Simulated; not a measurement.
# WO3 and a variant

Base: an entry of the Crystallography Open Database (COD), its atoms then relaxed with PBE in this cell.

```
W O
1.0
     5.28850    0.00000    0.00000
     0.00000    5.28850    0.00000
     0.00000    0.00000    7.86260
W O
4 12
Direct
  0.50000 0.00000 0.28185
  0.00000 0.50000 0.21815
  0.00000 0.50000 0.71815
  0.50000 0.00000 0.78185
  0.21166 0.78834 0.25000
  0.71166 0.71166 0.25000
  0.78834 0.21166 0.25000
  0.28834 0.28834 0.25000
  0.28834 0.71166 0.75000
  0.78834 0.78834 0.75000
  0.71166 0.28834 0.75000
  0.21166 0.21166 0.75000
  0.50000 0.00000 0.00559
  0.00000 0.50000 0.49441
  0.00000 0.50000 0.99441
  0.50000 0.00000 0.50559
```

Sites (sets of like atoms) are named by element and the number of their first atom in this list.

Level of theory: DFT, PBE, plane waves and PAW, scalar-relativistic, 420 eV cutoff, Γ-centred 5×5×3 k-points, Fermi–Dirac smearing 0.02 eV.

Gradients in 10²¹ V/m²:

| site | atoms | V_zz base | η base | V_zz variant | η variant |
| --- | --- | --- | --- | --- | --- |
| W | 1, 2, 3, 4 | 15.06 | 0.00 | 22.3 | 0.00 |
| O5 | 5, 6, 7, 8, 9, … | 4.62 | 0.43 | 4.87 | 0.40 |
| O13 | 13, 14, 15, 16 | 1.78 | 0.00 | 1.73 | 0.00 |

Problem. Which change was made?
A. z stretched by 2 %, ions relaxed
B. z compressed by 1 %, ions relaxed
C. volume scaled by 0.98, ions relaxed
D. volume scaled by 1.06, ions relaxed

Solution. A. The largest change of V_zz is on W, from 15.06 to 22.3. In per cent, |V_zz| changes by +48 on W, -3 to +5 on O (all sites that start above 0.5).

Without spin–orbit coupling the gradients at and beside W can be off by some per cent, at some sites by more.

Timing: 5 timed runs behind this (inputs of 16 atoms) needed 18 to 32 s of wall time each (median 25 s), on 4 threads of Intel Xeon Platinum 8259CL (Skylake/Cascade Lake). Launch command: `dft run input.yaml --threads 4 --pin off --max-ram 8192MiB --backend cpu --events-out ev --progress --plain --runs-dir out`. The hosts were shared, so the times are rough. The program was a development build.
